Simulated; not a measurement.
# Property card for CaMnBi₂

Computed with DFT PBE, scalar-relativistic, plane waves, PAW.

Cutoff 420 eV; k points 8×8×4 on the computed 8-atom cell (Γ-centred); Gaussian smearing, width 0.10 eV; collinear spin from starting moments 0 0 4.12 4.12 0 0 0 0 μB.

The structure is relaxed at this level of theory with its symmetry kept. Whether it is the stable form of this composition wasn't checked.

```
Ca Mn Bi
1.0
     4.56559    0.00000    0.00000
     0.00000    4.56559    0.00000
     0.00000    0.00000   10.56415
Ca Mn Bi
2 2 4
Direct
  0.00000 0.50000 0.74663
  0.50000 0.00000 0.25337
  0.00000 0.00000 0.00000
  0.50000 0.50000 0.00000
  0.00000 0.00000 0.50000
  0.50000 0.50000 0.50000
  0.00000 0.50000 0.15823
  0.50000 0.00000 0.84177
```

| Quantity | Value |
| --- | --- |
| Space group | P4/nmm (No. 129) |
| Volume per atom | 27.53 Å³ |
| Formation energy from the elements' standard states (uncorrected) | -0.226 eV/atom |
| Kohn–Sham band gap | none (metal) |
| Density of states at the Fermi level | 5.84 states/eV per cell |
| Löwdin character within 0.5 eV of the Fermi level | Mn 3d 45 %, Bi 6p 37 %, unprojected 13 % |
| Bader charges (e) | Ca (2 in the cell) 1.31, Mn (2 in the cell) 0.26, Bi (2 in the cell) -0.54, Bi (2 in the cell) -1.03 |
| Total moment | 7.61 μB per cell |
| Site moments (μB; atoms counted from 1 over the whole cell) | Mn (atom 3) 3.75, Mn (atom 4) 3.75, Bi (atom 7) -0.05, Bi (atom 8) -0.05 |

Spin-orbit coupling is left out, which matters for the bands of heavy elements. The run saw a state lower than the one given here. Only parallel moments were tried here.

Only this magnetic start was tried.

Cost: 1 run of about 5.9 core-minutes, on Arm Neoverse V2 (shared hosts).